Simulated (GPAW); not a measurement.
Input of a GPAW 26.7.0 run:

The input run.py:

```python
from ase import Atoms
from ase.filters import FrechetCellFilter
from ase.io import write
from ase.optimize import BFGS
from gpaw import GPAW, PW

atoms = Atoms(['Ti', 'Ti', 'Si', 'Si', 'Si', 'Si'],
              cell=[[0.0, 4.1175163063, 4.2628978354],
                    [2.3895119538, 0.0, 4.2628978354],
                    [2.3895119538, 4.1175163063, 0.0]],
              scaled_positions=[[0.75, 0.75, 0.75],
                                [0.5, 0.5, 0.5],
                                [0.41256561, 0.08743439, 0.41256561],
                                [0.08743439, 0.41256561, 0.08743439],
                                [0.16256561, 0.83743439, 0.16256561],
                                [0.83743439, 0.16256561, 0.83743439]],
              pbc=True)

calc = GPAW(mode=PW(600),
            xc='revPBE',
            kpts={'size': (5, 5, 5), 'gamma': True},
            occupations={'name': 'fermi-dirac', 'width': 0.05},
            nbands=38,
            convergence={'density': 1e-05, 'forces': 0.0001},
            maxiter=150,
            txt='gpaw.txt')
atoms.calc = calc
opt = BFGS(FrechetCellFilter(atoms), trajectory='relax.traj', logfile='-')
done = opt.run(fmax=0.02, steps=60)
calc.write('gs.gpw')
write('result.traj', atoms)
print('Converged:', done)
print('Cell:', atoms.cell.cellpar().round(4))
print('Volume:', round(atoms.get_volume(), 4))
print(atoms.get_scaled_positions().round(5))
```

Potentials or basis: the program's PAW data sets (release 1.2.1) made for this functional, pw.

The run is started by

```bash
$ OMP_NUM_THREADS=1 python run.py
```

Q: Estimate the relaxed cell.

A: a = 5.991 Å, b = 4.948 Å, c = 4.797 Å, α = 75.86°, β = 53.21°, γ = 50.93°.

Q: Estimate the relaxed volume.

A: 14.39 Å³/atom.

Q: Estimate the band gap on the k mesh.

A: None (metal or under the smearing width).

The path:
```tsv
step	energy change (eV)	largest force (eV/Å)	pressure (GPa)	volume (Å³)
1	0.0000	0.0457	4.39	83.88
2	-0.0072	0.0438	3.94	84.11
3	-0.0415	0.0278	0.12	86.23
4	-0.0418	0.0250	-0.02	86.32
5	-0.0420	0.0203	-0.10	86.37
6	-0.0424	0.0084	-0.16	86.41
7	-0.0425	0.0014	-0.11	86.39
8	-0.0425	0.0045	-0.03	86.35
```

Caveat: the real-space grid changes only in steps as the cell moves.

The revPBE cell relaxation behind this (6 atoms in its input) took 13 min (wall time) on one thread of Arm Neoverse V1. The host was shared with other jobs, which can slow a run.
